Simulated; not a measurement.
Theory: DFT PBE, scalar-relativistic, plane waves, PAW. All cells share a 420 eV cutoff and Γ-centred k meshes spaced at most about 0.3 Å⁻¹ (about 0.25 or finer for metals, 2π included). No spin polarisation.

Each guess is relaxed in cell and atoms at zero pressure, on a coarse mesh first where it starts far from rest and then on a converged one. The steps can't lower the symmetry of the start, but it can rise. Energies are static (0 K, no zero-point motion).

This guess for Bi4Se3 isn't its lowest structure:

```cif
data_structure
_symmetry_space_group_name_H-M 'P 1'
_symmetry_Int_Tables_number 1
_cell_length_a 6.0519
_cell_length_b 6.0519
_cell_length_c 6.0519
_cell_angle_alpha 90.000
_cell_angle_beta 90.000
_cell_angle_gamma 90.000
_cell_volume 221.66
loop_
_atom_site_label
_atom_site_type_symbol
_atom_site_fract_x
_atom_site_fract_y
_atom_site_fract_z
_atom_site_occupancy
Bi1 Bi 0.50000 0.00000 0.00000 1
Bi2 Bi 0.00000 0.50000 0.00000 1
Bi3 Bi 0.00000 0.00000 0.50000 1
Bi4 Bi 0.00000 0.00000 0.00000 1
Se1 Se 0.00000 0.50000 0.50000 1
Se2 Se 0.50000 0.00000 0.50000 1
Se3 Se 0.50000 0.50000 0.00000 1
```

Problem. Where does the relaxation end?

Solution. Pm-3m at 31.7 Å³/atom → Pm-3m at 32.8 Å³/atom. Conventional cell: a = 6.125 Å. Around Bi on a site of symmetry 4/mmm lie 2 Bi at 3.06 Å and 4 Se at 3.06 Å; Bi on a site of symmetry m-3m is surrounded by 6 Bi at 3.06 Å; Se has 4 Bi at 3.06 Å.

```yaml
crystal:
  lattice:
    - [6.12494, 0.00000, 0.00000]
    - [0.00000, 6.12494, 0.00000]
    - [0.00000, 0.00000, 6.12494]
  atoms:
    - { symbol: Bi, position: [0.50000, 0.00000, 0.00000] }
    - { symbol: Bi, position: [0.00000, 0.50000, 0.00000] }
    - { symbol: Bi, position: [0.00000, 0.00000, 0.50000] }
    - { symbol: Bi, position: [0.00000, 0.00000, 0.00000] }
    - { symbol: Se, position: [0.00000, 0.50000, 0.50000] }
    - { symbol: Se, position: [0.50000, 0.00000, 0.50000] }
    - { symbol: Se, position: [0.50000, 0.50000, 0.00000] }
```

Problem. How far does this end lie above the lowest form of Bi4Se3 relaxed in the same way, and what is that form?

Solution. It lies 252 meV/atom above the lowest of the 4 forms computed, a structure that the Crystallography Open Database (COD) lists. Space group R-3m (No. 166), trigonal, a = 4.314 Å, c = 41.516 Å. Bi on its first site has 3 Se at 2.92 Å and 3 Se at 3.11 Å; around Bi on its second site lie 3 Bi at 3.04 Å; Se on a site of symmetry -3m has 6 Bi at 3.11 Å; Se on a site of symmetry 3m is surrounded by 3 Bi at 2.92 Å. That form has 31.9 Å³/atom and no gap on its mesh, nor has the guess's end. Counting Se atoms around Bi (those within 1.25 times the shortest such distance or 1.15 times the sum of covalent radii; the shortest distance is added where it is long for a bond; a slash parts the counts of unlike sites), the guess's end has Bi 4/12 from 4.3 Å and the lowest form has Bi 3 from 3.6 Å/6.

These runs have no spin–orbit coupling, which can matter for Bi. Some types were kept out of the candidates beforehand, so the set may lack a known form.
